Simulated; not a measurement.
## Response properties of LiHg (Pm-3m)

The conventional cell has a = 3.259 Å, b = 3.259 Å, c = 3.259 Å, α = 90.00°, β = 90.00°, γ = 90.00°. Li (atom 1) is surrounded by 8 Hg at 2.82 Å. Around Hg (atom 2) lie 8 Li at 2.82 Å.

The program runs use the cell relaxed by PAW under their functional.

Task: What do its conduction electrons give? (PBEsol, all-electron LAPW, scalar-relativistic; a = 3.259 Å; k mesh 12×12×12, fine mesh 16×16×16, Fermi-Dirac smearing of 0.100 eV, basis error target 1 meV/atom)

Result: Fermi-surface sums: N(E_F) = 0.30 states/eV/atom, ħω_p (r.m.s. of x, y, z) = 8.4 eV, Fermi speed = 1.23×10⁶ m/s.

Task: How stiff is it? (PBEsol, all-electron LAPW, scalar-relativistic; a = 3.261 Å; k mesh 14×14×14, strains of ±0.003, Fermi-Dirac smearing of 0.100 eV, basis error target 1 meV/atom)

Result: Elastic moduli (Hill averages, relaxed ions; θ_D from sound speeds over directions): B = 38.6 GPa, G = 17.3 GPa, C11 = 48.2 GPa, C44 = 30.7 GPa, ν = 0.304, θ_D = 164 K.

Task: How does it vibrate? (PBEsol, all-electron LAPW, scalar-relativistic; a = 3.258 Å; k mesh 12×12×12, Fermi-Dirac smearing of 0.050 eV, basis error target 0.5 meV/atom; q mesh 2×2×2)

Result: Harmonic phonons by finite displacements (negative means unstable): highest mode = 321 cm⁻¹, lowest at X = 52.8 cm⁻¹, lowest at M = 36.0 cm⁻¹, lowest at R = 62.9 cm⁻¹, highest at Γ = 275 cm⁻¹.

Limits of these numbers: no spin-orbit coupling on heavy atoms; these sums move with the mesh, by several per cent and more for small sheets (Fermi surface); responses of metals move with mesh and smearing (moduli, phonons).

Wall-clock times, where recorded: PBEsol band structure (2 atoms), 2.5 min; PBEsol elastic-constant run (2 atoms), 7.2 min; PBEsol phonon run, 24 min. They ran on one thread of Arm Neoverse V1. Launch command of the longest: `dft run input.yaml --threads 1 --pin off --max-ram 3072MiB --backend cpu --events-out ev --progress --plain --runs-dir out`. Each time covers all that its run computed. The hosts were shared with other jobs. The program was a development build.
